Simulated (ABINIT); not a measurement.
Here is an ABINIT 10.8.3 (patched build) calculation.

Contents of run.abi:

```
# Pseudopotentials
pp_dirpath "./"
pseudos "Si_ONCV_PBE-1.2.upf, C_ONCV_PBE-1.2.upf"

# Structure
acell 3*1.0 Angstrom
rprim
     0.0000000000     2.1790000000     2.1790000000
     2.1790000000     0.0000000000     2.1790000000
     2.1790000000     2.1790000000     0.0000000000
ntypat 2
znucl 14 6
natom 2
typat 1 2
xred
     0.0000000000     0.0000000000     0.0000000000
     0.7500000000     0.7500000000     0.7500000000

# Plane-wave basis
ecut 816.341587 eV

# k points
kptopt 1
ngkpt 8 8 8
nshiftk 1
shiftk 0.0 0.0 0.0

# Exchange and correlation
ixc 11

# Bands and occupations
nband 6
occopt 1

# SCF cycle
nstep 100
tolvrs 1.0e-10
diemac 6.0

# Output
iomode 3
prtwf 0
prteig 0
prtebands 0
enunit 2
prtden 1
prtvha 1
prtvclmb 1
prtpot 1
prtelf 1
```

Potentials or basis: SG15 NC PBE v1.2.

Launch:

```bash
$ mpirun --bind-to none -np 8 abinit run.abi > log 2>&1
```

**Question.** Estimate the band gap on the k mesh.

**Answer.** 1.38 eV, indirect (least direct gap 4.53 eV).

 A k mesh can miss the band edges.

A run of the PBE single point behind this (2 atoms in its input) took 1.8 s of wall time on 8 MPI ranks of AMD EPYC 7R43 (Zen 3). The host was shared with other jobs, which can slow a run.
